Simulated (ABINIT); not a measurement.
Crystal: NbRh.

```
Rh Nb
1.0
     2.84200    0.00000    0.00000
     0.00000    2.84200    0.00000
     0.00000    0.00000    3.80900
Rh Nb
1 1
Direct
  0.50000 0.50000 0.50000
  0.00000 0.00000 0.00000
```

* Program: ABINIT 10.8.3 (patched build)
* Task: single point
* Functional: PBE
* Potentials or basis: JTH PAW PBE v2.0
* Cutoff: 435 eV
* k mesh: 9 × 9 × 7
* Occupations: fermi-dirac, width 0.05 eV
* Spin: no spin polarisation

On this cell: pressure 6.8 GPa; largest force under 0.003 eV/Å; band gap on the k mesh none (metal or under the smearing width).

The same run follows on a disturbed copy (atoms moved at random, drawn with an rms of 0.05 Å):

```
CELL_PARAMETERS angstrom
2.84200 0.00000 0.00000
0.00000 2.84200 0.00000
0.00000 0.00000 3.80900
ATOMIC_POSITIONS crystal
Rh 0.49796 0.49400 0.50008
Nb 0.99886 0.01433 0.98273
```

**Question.** What changes?

**Answer.** The energy (extrapolated to zero smearing) moves by +13.3 meV/atom; pressure 7.4 GPa; largest force 0.647 eV/Å; band gap on the k mesh none (metal or under the smearing width).

Forces on the atoms (eV/Å):
```
Rh   0.011  0.270 -0.588
Nb  -0.011 -0.270  0.588
```

Stress tensor (GPa, compression positive):
```
 6.28  0.00 -0.02
 0.00  6.20 -0.56
-0.02 -0.56  9.76
```

Timing: of two timed runs behind this (PBE single point; inputs of 2 atoms), the shorter took 25 s of wall time and the longer 1.9 min, on one thread of Arm Neoverse V1. Launch command: `abinit run.abi > log 2>&1`. The hosts were shared, so the times are rough.
